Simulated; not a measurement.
# Property card for Ba$_{2}$Cd

All numbers below come from DFT r2SCAN, scalar-relativistic, plane waves, PAW.

Plane waves to 500 eV, a k mesh through Γ of 14×14×14 on the computed 3-atom cell and Gaussian smearing (0.10 eV); no spin polarisation.

The structure is relaxed at this level of theory with its symmetry kept. Whether it is the stable form of this composition wasn't checked.

```cif
data_structure
_symmetry_space_group_name_H-M 'I4/mmm'
_symmetry_Int_Tables_number 139
_cell_length_a 4.2938
_cell_length_b 4.2938
_cell_length_c 15.4183
_cell_angle_alpha 90.000
_cell_angle_beta 90.000
_cell_angle_gamma 90.000
_cell_volume 284.27
loop_
_atom_site_label
_atom_site_type_symbol
_atom_site_symmetry_multiplicity
_atom_site_Wyckoff_symbol
_atom_site_fract_x
_atom_site_fract_y
_atom_site_fract_z
_atom_site_occupancy
Ba1 Ba 4 e 0.00000 0.00000 0.37095 1
Cd1 Cd 2 a 0.00000 0.00000 0.00000 1
```

Problem. Formation energy from the elements' standard states (uncorrected)?

Solution. -0.262 eV/atom.

Problem. Density of states at the Fermi level?

Solution. 3.16 states/eV per cell.

Problem. Bader charges (e)?

Solution. Ba (2 in the cell) 0.79, Cd (1 in the cell) -1.57.

Spin-orbit coupling is left out, which matters for the bands of heavy elements.

Run times: 3 timed runs behind this needed 8.2 s to 6.1 min of wall time each, on one thread of Arm Neoverse V1 (where recorded). Among them: r2SCAN single point, 6.1 min. Launch command of the longest: `dft run input.yaml --threads 1 --pin off --max-ram 2560MiB --backend cpu --events-out ev --progress --plain --runs-dir out`. Some hosts were shared with other jobs. The program was a development build.
